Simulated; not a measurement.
CsH

**What was measured.** A cell as deposited of cubic CsH (space group Fm-3m), temperature not stated, from the Crystallography Open Database (1963), has a = 6.376 Å and 32.40 Å³/atom.

Level of theory: DFT, PBE, scalar-relativistic, no spin polarisation; plane waves to 420 eV with PAW datasets, 10×10×10 k-mesh, Gaussian smearing of 0.05 eV. The datasets are the program's generated set soft_2.

```cif
data_structure
_symmetry_space_group_name_H-M 'P 1'
_symmetry_Int_Tables_number 1
_cell_length_a 4.5504
_cell_length_b 4.5504
_cell_length_c 4.5504
_cell_angle_alpha 60.000
_cell_angle_beta 60.000
_cell_angle_gamma 60.000
_cell_volume 66.62
loop_
_atom_site_label
_atom_site_type_symbol
_atom_site_fract_x
_atom_site_fract_y
_atom_site_fract_z
_atom_site_occupancy
Cs1 Cs 0.00000 0.00000 0.00000 1
H1 H 0.50000 0.50000 0.50000 1
```

The chain of runs began from a cell as deposited in COD, expanded in volume.

The cell above was scaled in volume, its shape and atoms being fixed by the lattice's symmetry. Energies are counted from the cell above.

```json
{"V (Å³/atom)": "31.980", "ΔE (meV/atom)": "1.60", "P from the stress (GPa)": "0.40"}
{"V (Å³/atom)": "32.646", "ΔE (meV/atom)": "0.38", "P from the stress (GPa)": "0.19"}
{"V (Å³/atom)": "33.312", "ΔE (meV/atom)": "0.00", "P from the stress (GPa)": "0.00"}
{"V (Å³/atom)": "33.978", "ΔE (meV/atom)": "0.37", "P from the stress (GPa)": "-0.17"}
{"V (Å³/atom)": "34.645", "ΔE (meV/atom)": "1.42", "P from the stress (GPa)": "-0.33"}
```

Do the energies and the pressures agree? Compare −ΔE/ΔV between neighbouring points (1 meV/Å³ = 0.1602 GPa) with the mean of their pressures.

| interval (Å³/atom) | −ΔE/ΔV (GPa) | mean P (GPa) |
| --- | --- | --- |
| 31.98 to 32.65 | 0.3 | 0.3 |
| 32.65 to 33.31 | 0.1 | 0.1 |
| 33.31 to 33.98 | -0.1 | -0.1 |
| 33.98 to 34.64 | -0.3 | -0.3 |
They differ by 0.00 GPa at most.

What do the two routes give for V0, B0 and B0′?

A third-order Birch–Murnaghan fit of the energies: V0 = 33.31 Å³/atom, B0 = 9.1 GPa, B0′ = 3.8. A polynomial of P in ln V, with B = −dP/d ln V at P = 0: V0 = 33.31 Å³/atom, B0 = 9.1 GPa, B0′ = 3.8.

B0·V0 = 9.1 GPa × 33.31 Å³ = 1.88 eV/atom sets the scale: near the minimum ΔE ≈ ½ B0 V0 x², with x = V/V0 − 1, and a pressure of 0.09 GPa squeezes the volume by about 1 %. At the ends of the curve: x = −4.0 % predicts 1.5 meV/atom and the run gives 1.6; x = +4.0 % predicts 1.5 meV/atom and the run gives 1.4. Compression costs more and expansion less than the parabola says, since the crystal stiffens as it shrinks; B0′ measures that.

**Comparison.** The computed cell (6.435 Å, 33.31 Å³/atom) differs from the database's by +2.8 % in volume, about +0.9 % in length. PBE usually overestimates volumes by a few per cent. The static lattice also lacks zero-point motion and thermal expansion, roughly 4.1 to 10.3 % in volume at 300 K (room temperature assumed) by Grüneisen's rule, γ·3k_BT/(B0·V0) with γ of 1 to 2.5, so its own overestimate is larger than the figure.

These numbers lack spin–orbit coupling.

Time and hardware: 5 of the runs behind this (PBE single point; inputs of 2 atoms) took 0.83 to 6.7 s of wall time each (median 0.88 s), on 2 threads of Arm Neoverse V2. Launch command: `dft run input.yaml --threads 2 --pin off --max-ram 2662MiB --backend cpu --events-out ev --progress --plain --runs-dir out`. The hosts were shared, and the program was a development build.
